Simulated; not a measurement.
## YbN: elastic constants from stress and strain

```yaml
crystal:
  lattice:
    - [0.00000, 2.39260, 2.39260]
    - [2.39260, 0.00000, 2.39260]
    - [2.39260, 2.39260, 0.00000]
  atoms:
    - { symbol: Yb, position: [0.00000, 0.00000, 0.00000] }
    - { symbol: N, position: [0.50000, 0.50000, 0.50000] }
```

Atoms are numbered in the order listed.

Conventional cell: a = 4.785 Å, b = 4.785 Å, c = 4.785 Å, α = 90.00°, β = 90.00°, γ = 90.00°. Around Yb (atom 1) lie 6 N at 2.39 Å. N (atom 2) is surrounded by 6 Yb at 2.39 Å.

The cell is COD entry 9008771, as deposited and not checked against the literature; nothing was relaxed.

Where the f shell is localised, expect the real compound to differ from this run without U.

Spin–orbit coupling is left out, though it moves levels of the heavy atoms by tenths of an eV or more.

Theory: DFT, PBE, all-electron LAPW, scalar-relativistic.

Sampling and basis: a Γ-centred 12×12×12 k mesh, Fermi–Dirac smearing of 0.05 eV, basis error target 0.25 meV/atom, no spin polarisation.

The unstrained cell is at 1.31 GPa. Large strains and very small stresses are left out. Each strain is applied once, with fractional coordinates held (clamped ions), and σ below is the change of stress, positive in tension. One finite strain gives stress–strain coefficients at this pressure with an error of the order of the strain times third-order constants, a few per cent for each per cent of strain. In a metal the k mesh adds noise of tens of per cent to soft shears.

**Question.** With x and y strained by +1.5 %, z held, the run gives σxx = 4.97 GPa, σzz = 2.24 GPa and εxx = εyy = 0.0150. Which stiffness follows?

**Answer.** C12 = σzz/(2εxx) = 75 GPa and C11 + C12 = σxx/εxx = 331 GPa.

**Question.** What do those two numbers (x and y strained by +1.5 %, z held) give for C11, and is the cell stable to tetragonal shear?

**Answer.** C11 = 331 − 75 = 256 GPa and C11 − C12 = 181 GPa: positive, so stable to it.

Cost: of two timed runs behind this (inputs of 2 atoms), the shorter took 35 s of wall time and the longer 91 s, on one thread (processor not recorded). The program was a development build.
